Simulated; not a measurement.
## Two states of SrFeO2

```
CELL_PARAMETERS angstrom
4.05408 4.05408 0.00000
0.00000 4.05408 3.52967
4.05408 0.00000 3.52967
ATOMIC_POSITIONS crystal
Sr 0.25000 0.25000 0.25000
Sr 0.75000 0.75000 0.75000
Fe 0.00000 0.00000 0.00000
Fe 0.50000 0.50000 0.50000
O 0.25000 0.75000 0.25000
O 0.75000 0.25000 0.75000
O 0.25000 0.25000 0.75000
O 0.75000 0.75000 0.25000
```

The numbers come from plane-wave PAW DFT: PBE, 420 eV, 5×5×5 Γ-centred k points, fermi-dirac occupations (width 0.1 eV). Nothing was relaxed.

State A: Fe3 up, Fe4 down (collinear spin). State B: Fe3 up, Fe4 up (collinear spin).

Compare the two self-consistent states.

State A is lower by 3.0 meV an atom at zero smearing; in free energy at this smearing B lies -4.2 meV an atom from A. So small a gap isn't resolved on this mesh where a state is a metal.

```tsv
state	free energy (meV/atom)	largest moment in a small sphere (μB)	net moment (μB/cell)	gap on mesh (eV)	pressure (GPa)	largest force (eV/Å)
A	4.2	3.14	0.00	0.42	-4.5	0.00
B	0.0	2.95	6.81	metal	-7.5	0.00
```

Origin: a database entry at a rescaled volume. Caveats: semilocal functionals often miss the gap of such magnets; an odd or shifted mesh can miss the band edges, so this level's true gap may be smaller; gaps of Fe, Co and Ni magnets come out low on these datasets.

Run times: of two timed runs behind this (inputs of 8 atoms), the shorter took 51 s of wall time and the longer 57 s, on one thread (processor not recorded). The program was a development build.
